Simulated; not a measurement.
## OsRu on a mismatched substrate

Computed with DFT PBE, scalar-relativistic, plane waves, PAW. (420 eV cutoff, 18×18×10 k-mesh, Gaussian smearing of 0.10 eV, no spin polarisation)

Reference structure (relaxed):

```yaml
crystal:
  lattice:
    - [2.73519, 0.00000, 0.00000]
    - [-1.36759, 2.36874, 0.00000]
    - [0.00000, 0.00000, 4.32807]
  atoms:
    - { symbol: Ru, position: [0.33333, 0.66667, 0.00000] }
    - { symbol: Os, position: [0.66667, 0.33333, 0.50000] }
```

The a-b plane is strained alike in both directions, as on a substrate, while c and the atoms relax within the symmetry that the strain leaves. Stress is positive in compression; energies are free energies at the smearing used, per atom. In a metal the modulus and the response of c depend on the k mesh and the smearing, and in simple metals such as Al they can be off by tens of per cent.

Spin–orbit coupling is left out, which can shift energies with elements as heavy as these.

```csv
strain (%),c (Å),σ in plane (GPa),ΔE (meV/atom)
-6.0,4.4678,66.10,299.13
-4.0,4.4218,38.61,121.90
-2.0,4.3758,16.84,27.93
+0.0,4.3281,-0.02,0.00
+2.0,4.2774,-12.79,23.51
+4.0,4.2293,-22.87,87.31
+6.0,4.1826,-30.57,183.62
```

Q: Get the biaxial modulus twice, from the stresses and from the energies of the innermost pair.

A: From stress: M = −Δσ/Δε = (16.84 − (-12.79)) / 0.040 = 741 GPa. Two in-plane directions each store σε/2, so the energy density is Mε²: M = (mean ΔE)/(V ε²) = 25.72 meV / (14.021 Å³ × 0.020²) × 0.16022 GPa Å³/meV = 735 GPa. The two agree.

Q: How well does Mε², with M from the stresses, predict the outermost points?

A: 233.4 meV predicted against 299.1 computed at -6.0 %; 233.4 meV predicted against 183.6 computed at +6.0 %. Compression costs more than stretching, the usual sign of bonds that stiffen as they shorten.

Q: How does c respond, and up to what thickness can a film with 1 % or 2 % misfit stay coherent on a thick substrate?

A: c answers with ε_c = −0.57 ε. In an isotropic solid that ratio is 2ν/(1 − ν), so ν = r/(2 + r) = 0.22. A film of thickness h stores Mε²h per area, 74.1 mJ/m² per nm at 1 %. The Matthews–Blakeslee balance for pure edge misfit dislocations, h = b/(8πf(1 + ν)) × (ln(h/b) + 1), with b taken as the in-plane vector a = 2.74 Å, solved by iteration, gives 3.0 nm at f = 1 % and 1.0 nm at 2 %. This is an isotropic estimate in which the moduli cancel; the real Burgers vector, glide system, anisotropy and slow kinetics can shift it by a factor of a few, mostly upward.

Wall-clock times with 2 atoms in the input, where recorded: PBE single point, 7.4 s; PBE cell relaxation (6 runs), 23 to 29 s each. They ran on one thread (processor not recorded). The times give a sense of scale, and aren't a controlled comparison. The program was a development build.
